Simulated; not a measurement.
A band-structure calculation of a 16-atom cell of ZnS (P6_3mc) from a materials database with a plane-wave code, at the level PBE. The cell was relaxed beforehand with r2SCAN.

The input:
```yaml
crystal:
  lattice:
    - [3.8088533366, 0.0, 0.0]
    - [-1.9044266683, 3.2985637488, 0.0]
    - [0.0, 0.0, 24.9099388545]
  atoms:
    - { symbol: Zn, position: [0.3333333333, 0.6666666667, 0.750041616] }
    - { symbol: Zn, position: [0.3333333333, 0.6666666667, 0.1249426712] }
    - { symbol: Zn, position: [0.0, 0.0, 4.23591e-05] }
    - { symbol: Zn, position: [0.6666666667, 0.3333333333, 0.8751594453] }
    - { symbol: Zn, position: [0.6666666667, 0.3333333333, 0.250041616] }
    - { symbol: Zn, position: [0.3333333333, 0.6666666667, 0.3751594453] }
    - { symbol: Zn, position: [0.0, 0.0, 0.5000423591] }
    - { symbol: Zn, position: [0.6666666667, 0.3333333333, 0.6249426712] }
    - { symbol: S, position: [0.0, 0.0, 0.5937160851] }
    - { symbol: S, position: [0.6666666667, 0.3333333333, 0.9688096413] }
    - { symbol: S, position: [0.3333333333, 0.6666666667, 0.218609016] }
    - { symbol: S, position: [0.6666666667, 0.3333333333, 0.3438771659] }
    - { symbol: S, position: [0.3333333333, 0.6666666667, 0.8438771659] }
    - { symbol: S, position: [0.3333333333, 0.6666666667, 0.4688096413] }
    - { symbol: S, position: [0.6666666667, 0.3333333333, 0.718609016] }
    - { symbol: S, position: [0.0, 0.0, 0.0937160851] }
kpoints:
  mp_grid: { grid: [12, 12, 2] }
  band_path:
    path:
      - [[0.0, 0.0, 0.0], [0.5, 1.879639366673e-17, -1.397581204256e-18], [0.3333333333333, 0.3333333333333, -2.795162408512e-18], [0.0, 0.0, 0.0], [-6.566858369312e-52, -8.941400316828e-37, 0.5], [0.5, 1.877188512444e-17, 0.5], [0.3333333333333, 0.3333333333333, 0.5], [-6.566858369312e-52, -8.941400316828e-37, 0.5]]
      - [[0.5, 1.877188512444e-17, 0.5], [0.5, 1.879639366673e-17, -1.397581204256e-18]]
      - [[0.3333333333333, 0.3333333333333, 0.5], [0.3333333333333, 0.3333333333333, -2.795162408512e-18]]
    npoints: 10
hamiltonian:
  xc: pbe
scf:
  occupations: { method: fermi_dirac, width: 0.02 }
  n_extra_bands: 8
output:
  forces: true
  stress: true
  eigenvalues: true
```

It took 16 s on 1 × NVIDIA H100 80GB HBM3 with 2 threads of AMD EPYC 7R13 Processor (Zen 3) (shared host), load about 0.9 per core; peak host memory 1.3 GiB.

The output, standing remarks left out:
```
Pseudopotential: Zn, paw, valence charge 12, recommended cutoff 420 eV (normal)
Pseudopotential: S, paw, valence charge 6, recommended cutoff 420 eV (normal)
Functional definition: PBE
Crystal: 16 atoms, lattice volume = 312.962 Å³
Basis set: ecut = 420 eV, 6107 PW (Γ)
Bands: 80, of which v1, the nominal top of the filled ones, is band 72 counted from 1 (71 counted from 0)
Symmetry: 12 space group operations
Space group: P63mc (ITA 186)
k-points: 38 of 288
NSCF: frozen V_eff on 93 k-points
SCF converged after 8 iterations
Free energy (F): -33781.797789 eV
Fermi energy:    6.996299 eV
--- Forces (eV/Å), atoms counted from 1 ---
  atom   1  Zn      0.00000      0.00000    -0.00015
  atom   2  Zn      0.00000      0.00000      0.00120
  atom   3  Zn      0.00000      0.00000      0.00071
  atom   4  Zn      0.00000      0.00000      0.00170
  atom   5  Zn      0.00000      0.00000    -0.00015
  atom   6  Zn      0.00000      0.00000      0.00170
  atom   7  Zn      0.00000      0.00000      0.00071
  atom   8  Zn      0.00000      0.00000      0.00120
  atom   9  S       0.00000      0.00000    -0.00078
  atom  10  S       0.00000      0.00000    -0.00228
  atom  11  S       0.00000      0.00000    -0.00011
  atom  12  S       0.00000      0.00000    -0.00030
  atom  13  S       0.00000      0.00000    -0.00030
  atom  14  S       0.00000      0.00000    -0.00228
  atom  15  S       0.00000      0.00000    -0.00011
  atom  16  S       0.00000      0.00000    -0.00078
--- Stress (GPa, compression-positive) ---
        2.272626       0.000000       0.000000
        0.000000       2.272626       0.000000
        0.000000       0.000000       2.273093
  P = ⅓ Tr σ = 2.2728 GPa (22.728 kbar)
```

Levels along the path, in eV from the valence top (v1 is the last filled band, c1 the first empty one):
```
point  distance (1/Å)     v1    c1
    Γ            0.00   0.00  2.16
    ·            0.48  -0.45  3.58
    M            0.95  -0.88  3.32
    ·            1.23  -1.16  3.92
    K            1.50  -1.54  4.38
    ·            2.05  -0.50  4.26
    Γ            2.60   0.00  2.16
    ·            2.67  -0.01  2.25
    A            2.73  -0.04  2.46
    ·            3.20  -0.50  3.70
    L            3.68  -0.94  3.45
    ·            3.96  -1.20  4.04
    H            4.23  -1.48  4.44
    ·            4.78  -0.58  4.30
    A            5.33  -0.04  2.46
    L            5.33  -0.94  3.45
    ·            5.38  -0.91  3.38
    ·            5.44  -0.88  3.32
    M            5.46  -0.88  3.32
    H            5.46  -1.48  4.44
    ·            5.49  -1.49  4.46
    ·            5.56  -1.53  4.39
    K            5.58  -1.54  4.38
```

With PBE the gap is 2.16 eV and direct, at Γ. The gap is the least over the mesh and the extra points. At this geometry PBE finds +2.27 GPa, compression counted positive: its own equilibrium volume is larger.

Spin-unpolarised throughout; all numbers are computed.
